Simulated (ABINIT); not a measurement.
# Ge2Mo (I4/mmm) in ABINIT: equation of state

How stiff is Ge2Mo in PBEsol, and what volume does it want? The cell is scaled to several volumes.

Program: ABINIT 10.8.3 (patched build). These are calculated values, not measurements. Logs are shortened: lines on timing, memory, paths and dates and some standing lists are left out, and cuts for length are marked. The log counts tension as positive stress, the text compression.

## 1. Starting point

The structure is tetragonal, space group I4/mmm (No. 139). The conventional cell has a = 3.320 Å, b = 3.320 Å, c = 8.186 Å, α = 90.00°, β = 90.00°, γ = 90.00°. Around Mo (site symmetry 4/mmm) lie 10 Ge at 2.70 to 2.77 Å. Around Ge (site symmetry 4mm) lie 5 Ge at 2.65 to 2.76 Å and 5 Mo at 2.70 to 2.77 Å.

The cell comes from a database or a generator and needn't be the stable form of this composition.

## 2. Equation of state, PBEsol

File run.abi:

```
# Datasets: one volume each
ndtset 7
getwfk -1
scalecart1 3*0.9795861087
scalecart2 3*0.9864848297
scalecart3 3*0.9932883884
scalecart4 3*1.0000000000
scalecart5 3*1.0066227096
scalecart6 3*1.0131594038
scalecart7 3*1.0196128224

# Pseudopotentials
pp_dirpath "./"
pseudos "Mo.GGA_PBE-JTH.xml, Ge.GGA_PBE-JTH.xml"

# Structure
acell 8.9170331393 8.9170331393 8.9170331393
rprim
    -0.3518129415     0.3518129415     0.8674418184
     0.3518129415    -0.3518129415     0.8674418184
     0.3518129415     0.3518129415    -0.8674418184
ntypat 2
znucl 42 32
natom 3
typat 1 2 2
xred
     0.0000000000     0.0000000000     0.0000000000
     0.3383257100     0.3383257100     0.0000000000
     0.6616742900     0.6616742900     0.0000000000

# Plane-wave basis
ecut 22.0
pawecutdg 44.0
pawxcdev 0

# k points
kptopt 1
ngkpt 11 11 11
nshiftk 1
shiftk 0.0 0.0 0.0

# Exchange and correlation
ixc -116133

# Bands and occupations
nband 26
occopt 3
tsmear 0.00183747

# SCF cycle
nstep 100
tolvrs 1.0e-9

# Output
iomode 3
prtwf 1
prtden 0
prteig 0
prtebands 0
enunit 1
```

Potentials or basis: JTH PAW PBE v2.0.

Command:

```sh
abinit run.abi > log 2>&1
```

run.abo:

```text
.Version 10.8.3 of ABINIT
 DATASET    1 : space group I4/m m m (#139); Bravais tI (body-center tetrag.)
================================================================================
 Values of the parameters that define the memory need for DATASET  1.
     intxc =       0    ionmov =       0      iscf =      17    lmnmax =      18
     lnmax =       6     mgfft =      40  mpssoang =       3    mqgrid =    3001
     natom =       3  nloc_mem =       2    nspden =       1   nspinor =       1
    nsppol =       1      nsym =      16    n1xccc =       1    ntypat =       2
    occopt =       3   xclevel =       2
       mpw =        1444          nfft =       64000          nkpt =         126
 PAW method is used; the additional fine FFT grid is defined by:
   mgfftf=        54    nfftf =    157464
================================================================================
================================================================================
[... 71 lines left out ...]
 DATASET    7 : space group I4/m m m (#139); Bravais tI (body-center tetrag.)
================================================================================
 Values of the parameters that define the memory need for DATASET  7.
     intxc =       0    ionmov =       0      iscf =      17    lmnmax =      18
     lnmax =       6     mgfft =      40  mpssoang =       3    mqgrid =    3001
     natom =       3  nloc_mem =       2    nspden =       1   nspinor =       1
    nsppol =       1      nsym =      16    n1xccc =       1    ntypat =       2
    occopt =       3   xclevel =       2
       mpw =        1637          nfft =       64000          nkpt =         126
 PAW method is used; the additional fine FFT grid is defined by:
   mgfftf=        60    nfftf =    216000
================================================================================
================================================================================

--------------------------------------------------------------------------------
------------- Echo of variables that govern the present computation ------------
--------------------------------------------------------------------------------
 -outvars: echo values of preprocessed input variables --------
            acell      8.9170331393E+00  8.9170331393E+00  8.9170331393E+00 Bohr
              amu      9.59400000E+01  7.26100000E+01
             ecut      2.20000000E+01 Hartree
           enunit           1
           getwfk          -1
                       outvar_i_n : Printing only first  50 k-points.
              ixc     -116133
           jdtset        1    2    3    4    5    6    7
                       outvar_i_n : Printing only first  50 k-points.
         kptrlatt       11    0    0      0   11    0      0    0   11
          kptrlen1     6.76079069E+01
          kptrlen2     6.80840346E+01
[... 155 lines left out ...]
 Pseudopotential format is: paw10
 basis_size (lnmax)=  6 (lmn_size= 18), orbitals=   0   0   1   1   2   2
 Spheres core radius: rc_sph= 2.30476891
 Shapefunction is SIN type: shapef(r)=[sin(pi*r/rshp)/(pi*r/rshp)]**2
 Radius for shape functions =  1.99988291
 Compensation charge density is not taken into account in XC energy/potential

   2.86580211E+03                                ecore*ucvol(ha*bohr**3)
--------------------------------------------------------------------------------

================================================================================

--- !BeginCycle
iteration_state: {dtset: 1, }
solver: {iscf: 17, nstep: 100, nline: 4, wfoptalg: 10, }
tolerances: {tolvrs: 1.00E-09, }
...
[... 1122 lines left out ...]
 getcut: wavevector=  0.0000  0.0000  0.0000  ngfft=  60  60  60
         ecut(hartree)=     44.000   => boxcut(ratio)=   2.21126

 getcut : COMMENT -
  Note that boxcut > 2.2 ; recall that boxcut=Gcut(box)/Gcut(sphere) = 2
  is sufficient for exact treatment of convolution.
  Such a large boxcut is a waste : you could raise ecut
  e.g. ecut=   53.786286 Hartrees makes boxcut=2

--------------------------------------------------------------------------------

-inwffil : will read wavefunctions from disk file runo_DS6_WFK.nc

================================================================================
[... 150 lines left out ...]
-Cartesian components of stress tensor (GPa)         [Pressure= -1.1034E+01 GPa]
- sigma(1 1)=  1.15436457E+01  sigma(3 2)=  0.00000000E+00
- sigma(2 2)=  1.15436457E+01  sigma(3 1)=  0.00000000E+00
- sigma(3 3)=  1.00147037E+01  sigma(2 1)=  0.00000000E+00

== END DATASET(S) ==============================================================
================================================================================

 -outvars: echo values of variables after computation  --------
            acell      8.9170331393E+00  8.9170331393E+00  8.9170331393E+00 Bohr
           etotal1    -2.5997911831E+02
           etotal2    -2.5998088364E+02
           etotal3    -2.5998173903E+02
           etotal4    -2.5998178297E+02
           etotal5    -2.5998110167E+02
           etotal6    -2.5997977756E+02
           etotal7    -2.5997788671E+02
            fcart1     2.8912057933E-19 -0.0000000000E+00  2.8912057933E-19
                       5.8190395501E-19 -5.7457836231E-19 -5.1484726558E-03
                      -8.7102453434E-19  5.7457836231E-19  5.1484726558E-03
            fcart2    -0.0000000000E+00 -0.0000000000E+00  1.4456028966E-19
                      -1.7360150078E-19 -1.7360150078E-19 -3.8256302836E-03
                       1.7360150078E-19  1.7360150078E-19  3.8256302836E-03
            fcart3    -0.0000000000E+00  1.4456028966E-19  1.4456028966E-19
                      -5.3657092947E-20  1.3919458037E-18 -2.6394788366E-03
                       5.3657092947E-20 -1.5365060934E-18  2.6394788366E-03
            fcart4    -9.2160922611E-20 -1.9880777779E-20  7.2280144833E-20
[... 52 lines left out ...]
           xangst3     0.0000000000E+00  0.0000000000E+00  0.0000000000E+00
                      -2.4949702613E-17  3.6431820543E-17  2.7510736970E+00
                       4.1918732147E-17 -1.9462791009E-17  5.3803618270E+00
           xangst4     0.0000000000E+00  0.0000000000E+00  0.0000000000E+00
                      -1.4413703710E-17 -3.0814762125E-17  2.7696625966E+00
                      -5.2427899659E-17 -3.6026841244E-17  5.4167167258E+00
           xangst5     0.0000000000E+00  0.0000000000E+00  0.0000000000E+00
                       3.5236838865E-17 -6.5944455889E-17  2.7880052677E+00
                      -6.4082646396E-18 -5.3647593048E-17  5.4525900677E+00
           xangst6     0.0000000000E+00  0.0000000000E+00  0.0000000000E+00
                      -1.5540725560E-16  1.2228264044E-16  2.8061097051E+00
                      -2.9114709262E-16  2.2636423523E-16  5.4879974885E+00
           xangst7     0.0000000000E+00  0.0000000000E+00  0.0000000000E+00
                       7.3306391855E-17 -2.4184487811E-17  2.8239834972E+00
                      -4.7592709673E-17  1.4366197080E-16  5.5229538290E+00
             xred      0.0000000000E+00  0.0000000000E+00  0.0000000000E+00
                       3.3832571000E-01  3.3832571000E-01 -7.6216527006E-18
                       6.6167429000E-01  6.6167429000E-01 -1.4905907208E-17
 Calculation completed.
```

Wall time 27 min (1 thread of Arm Neoverse V2, shared host); peak memory 0.35 GiB.

What came out:

| Property | Result |
| --- | --- |
| Equilibrium volume | 14.91 Å³/atom |
| Bulk modulus at fixed shape and positions | 182 GPa |
| Pressure derivative of the bulk modulus | 4.8 |

Energy against volume, from the lowest point:
| volume (Å³/atom) | energy (meV/atom) |
| --- | --- |
| 14.138 | 24.17 |
| 14.439 | 8.16 |
| 14.740 | 0.40 |
| 15.041 | 0.00 |
| 15.341 | 6.18 |
| 15.642 | 18.19 |
| 15.943 | 35.34 |

Caveat: pressures at fixed basis lie under the slope of the energies; the cell was scaled at fixed shape and fractional positions, which overstates the stiffness of a crystal with free parameters, most of all of layers and chains; the PAW data sets were made with another functional, which shifts forces and pressure a little.
